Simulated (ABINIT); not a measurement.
# AlAs (F-43m) in ABINIT: settings compared, part 2 of 2

ABINIT 10.8.3 (patched build). The steps go on from the part before.

## Step 4: Band structure, LDA

File run.abi:

```
ndtset 2

pp_dirpath "./"
pseudos "As.LDA_PW-JTH.xml, Al.LDA_PW-JTH.xml"

acell 3*1.0
rprim
     0.0000000000     5.3486808231     5.3486808231
     5.3486808231     0.0000000000     5.3486808231
     5.3486808231     5.3486808231     0.0000000000
ntypat 2
znucl 33 13
natom 2
typat 1 2
xred
     0.7500000000     0.7500000000     0.7500000000
     0.0000000000     0.0000000000     0.0000000000

ecut 544.227725 eV
pawecutdg 40.0

ixc 7

occopt 3
tsmear 0.00183747

nstep 100

iomode 3
prtwf 0
prteig 0
prtebands 0
enunit 2
prtden1 1
prtvha1 1
prtvclmb1 1
prtpot1 1

kptopt1 1
ngkpt1 8 8 8
nshiftk1 1
shiftk1 0.0 0.0 0.0
nband1 13
tolvrs1 1.0e-9

iscf2 -2
getden2 1
nband2 17
nbdbuf2 2
tolwfr2 1.0e-12
kptopt2 -9
ndivsm2 8
prteig2 1
kptbounds2
     0.0000000000     0.0000000000     0.0000000000
     0.5000000000     0.0000000000     0.5000000000
     0.5000000000     0.2500000000     0.7500000000
     0.3750000000     0.3750000000     0.7500000000
     0.0000000000     0.0000000000     0.0000000000
     0.5000000000     0.5000000000     0.5000000000
     0.6250000000     0.2500000000     0.6250000000
     0.5000000000     0.2500000000     0.7500000000
     0.5000000000     0.5000000000     0.5000000000
     0.3750000000     0.3750000000     0.7500000000
```

Potentials or basis: JTH PAW LDA v2.0.

Run with:

```
abinit run.abi > log 2>&1
```

run.abo:

```text
.Version 10.8.3 of ABINIT
 DATASET    1 : space group F-4 3 m (#216); Bravais cF (face-center cubic)
================================================================================
 Values of the parameters that define the memory need for DATASET  1.
     intxc =       0    ionmov =       0      iscf =      17    lmnmax =      18
     lnmax =       6     mgfft =      32  mpssoang =       3    mqgrid =    3001
     natom =       2  nloc_mem =       2    nspden =       1   nspinor =       1
    nsppol =       1      nsym =      24    n1xccc =       1    ntypat =       2
    occopt =       3   xclevel =       1
       mpw =        1325          nfft =       32768          nkpt =          29
 PAW method is used; the additional fine FFT grid is defined by:
   mgfftf=        45    nfftf =     91125
================================================================================
================================================================================

 DATASET    2 : space group F-4 3 m (#216); Bravais cF (face-center cubic)
================================================================================
 Values of the parameters that define the memory need for DATASET  2.
     intxc =       0    ionmov =       0      iscf =      -2    lmnmax =      18
     lnmax =       6     mgfft =      32  mpssoang =       3    mqgrid =    3001
     natom =       2  nloc_mem =       2    nspden =       1   nspinor =       1
    nsppol =       1      nsym =      24    n1xccc =       1    ntypat =       2
    occopt =       3   xclevel =       1
       mpw =        1327          nfft =       32768          nkpt =         139
 PAW method is used; the additional fine FFT grid is defined by:
   mgfftf=        45    nfftf =     91125
================================================================================
================================================================================

--------------------------------------------------------------------------------
------------- Echo of variables that govern the present computation ------------
--------------------------------------------------------------------------------
 -outvars: echo values of preprocessed input variables --------
[... 1883 lines left out ...]
   0.10412    0.25030    0.36003    0.45684    0.45764    0.48433    0.52212    0.69852
   0.71943
 kpt# 139, nband= 17, wtk=  1.00000, kpt=  0.3750  0.3750  0.7500 (reduced coord)
  -1.09942   -1.09937   -1.09936   -1.09908   -1.09905   -0.19938   -0.02225    0.04219
   0.10206    0.24741    0.34827    0.46639    0.46949    0.48550    0.52703    0.70013
   0.73112
 Eigenvalues (   eV  ) for nkpt= 139  k points:
 kpt#   1, nband= 17, wtk=  1.00000, kpt=  0.0000  0.0000  0.0000 (reduced coord)
 -29.91670  -29.91670  -29.91670  -29.90732  -29.90732   -7.33946    4.57789    4.57789
   4.57789    6.41715    8.83800    8.83800    8.83800   13.19878   13.66409   13.66409
  15.91781
 kpt#   2, nband= 17, wtk=  1.00000, kpt=  0.0217  0.0000  0.0217 (reduced coord)
 -29.91671  -29.91670  -29.91670  -29.90732  -29.90732   -7.33325    4.49962    4.55942
   4.55942    6.49910    8.81229    8.86575    8.86575   13.23592   13.56696   13.67227
  15.95423
 kpt#   3, nband= 17, wtk=  1.00000, kpt=  0.0435  0.0000  0.0435 (reduced coord)
 -29.91672  -29.91667  -29.91667  -29.90733  -29.90730   -7.31462    4.29722    4.50577
   4.50577    6.71199    8.73802    8.94740    8.94740   13.27179   13.38845   13.69722
  15.99727
 kpt#   4, nband= 17, wtk=  1.00000, kpt=  0.0652  0.0000  0.0652 (reduced coord)
 -29.91674  -29.91662  -29.91662  -29.90734  -29.90728   -7.28369    4.02502    4.42122
   4.42122    6.99906    8.62257    9.07848    9.07848   12.95086   13.54772   13.73886
  16.05227
 kpt#   5, nband= 17, wtk=  1.00000, kpt=  0.0870  0.0000  0.0870 (reduced coord)
[... 525 lines left out ...]
   2.97415    7.01340   10.39118   11.57792   11.78979   13.39912   14.22197   18.03880
  19.27790
 kpt# 137, nband= 17, wtk=  1.00000, kpt=  0.3929  0.3929  0.7143 (reduced coord)
 -29.91669  -29.91539  -29.91516  -29.90751  -29.90680   -5.48048   -0.56715    1.13395
   2.89926    6.90518   10.11547   11.98142   12.14064   13.27859   14.17906   18.59948
  19.39867
 kpt# 138, nband= 17, wtk=  1.00000, kpt=  0.3839  0.3839  0.7321 (reduced coord)
 -29.91676  -29.91532  -29.91511  -29.90755  -29.90676   -5.44638   -0.58051    1.11197
   2.83324    6.81090    9.79691   12.43118   12.45312   13.17925   14.20761   19.00758
  19.57668
 kpt# 139, nband= 17, wtk=  1.00000, kpt=  0.3750  0.3750  0.7500 (reduced coord)
 -29.91684  -29.91526  -29.91507  -29.90759  -29.90673   -5.42539   -0.60538    1.14818
   2.77713    6.73239    9.47704   12.69103   12.77557   13.21115   14.34119   19.05143
  19.89469

== END DATASET(S) ==============================================================
================================================================================

 -outvars: echo values of variables after computation  --------
            acell      1.0000000000E+00  1.0000000000E+00  1.0000000000E+00 Bohr
           etotal1    -1.1629860909E+02
            fcart1     7.8659734995E-31  3.9329867497E-31 -7.8659734995E-31
                      -7.8659734995E-31 -3.9329867497E-31  7.8659734995E-31
            rprim      0.0000000000E+00  5.3486808231E+00  5.3486808231E+00
                       5.3486808231E+00  0.0000000000E+00  5.3486808231E+00
                       5.3486808231E+00  5.3486808231E+00  0.0000000000E+00
           strten1     4.4956154581E-05  4.4956154581E-05  4.4956154581E-05
                       0.0000000000E+00  0.0000000000E+00  0.0000000000E+00
           xangst      4.2455999971E+00  4.2455999971E+00  4.2455999971E+00
                       0.0000000000E+00  0.0000000000E+00  0.0000000000E+00
             xred      7.5000000000E-01  7.5000000000E-01  7.5000000000E-01
                       0.0000000000E+00  0.0000000000E+00  0.0000000000E+00
 Calculation completed.
```

Results:

```yaml
Free_energy: -3164.6464 eV
Pressure: -1.3 GPa
Band_gap_on_the_k_mesh: 1.35 eV, indirect (least direct gap 1.84 eV)
Band_gap_along_the_path: 1.35 eV, indirect (least direct gap 1.84 eV)
Valence_electrons_inside_the_program's_atomic_spheres: As 12.79; Al 0.76
```

Levels at the corners of the path, in eV from the valence-band top:
| point | band 5 | band 6 | band 7 | band 8 | band 9 | band 10 | band 11 | band 12 | band 13 | band 14 |
| --- | --- | --- | --- | --- | --- | --- | --- | --- | --- | --- |
| Γ | -34.49 | -11.92 | 0.00 | 0.00 | 0.00 | 1.84 | 4.26 | 4.26 | 4.26 | 8.62 |
| X | -34.48 | -9.97 | -5.44 | -2.17 | -2.17 | 1.35 | 2.21 | 10.20 | 10.20 | 11.55 |
| W | -34.48 | -9.94 | -5.10 | -3.19 | -2.83 | 4.26 | 5.56 | 5.62 | 5.99 | 10.49 |
| K | -34.48 | -10.00 | -5.18 | -3.43 | -1.80 | 2.15 | 4.90 | 8.11 | 8.20 | 8.63 |
| Γ | -34.49 | -11.92 | 0.00 | 0.00 | 0.00 | 1.84 | 4.26 | 4.26 | 4.26 | 8.62 |
| L | -34.48 | -10.51 | -5.59 | -0.82 | -0.82 | 2.01 | 4.66 | 4.66 | 7.59 | 10.97 |
| U | -34.48 | -10.00 | -5.18 | -3.43 | -1.80 | 2.15 | 4.90 | 8.11 | 8.20 | 8.63 |
| W | -34.48 | -9.94 | -5.10 | -3.19 | -2.83 | 4.26 | 5.56 | 5.62 | 5.99 | 10.49 |
| L | -34.48 | -10.51 | -5.59 | -0.82 | -0.82 | 2.01 | 4.66 | 4.66 | 7.59 | 10.97 |
| K | -34.48 | -10.00 | -5.18 | -3.43 | -1.80 | 2.15 | 4.90 | 8.11 | 8.20 | 8.63 |

## Step 5: Summary

| task | level | potentials or basis | spin | gap on the mesh (eV) | pressure (GPa) |
| --- | --- | --- | --- | --- | --- |
| band structure | LDA-PZ | JTH PAW LDA v2.0 | SOC, no magnetisation | 1.25 | -1.3 |
| equation of state | LDA-Teter | JTH PAW LDA v2.0 sp | off | - | - |
| band structure | LDA | JTH PAW LDA v2.0 | off | 1.35 | -1.3 |

Alike in all rows: cell as given; k mesh 8 × 8 × 8; cutoff (eV) 544; smearing fermi-dirac 0.05 eV.

Caveats: pressures at fixed basis lie under the slope of the energies (some runs); this set keeps more shells in the core, which shifts pressures and gaps (some runs).

Absolute energies hang on the potentials; compare differences alone.
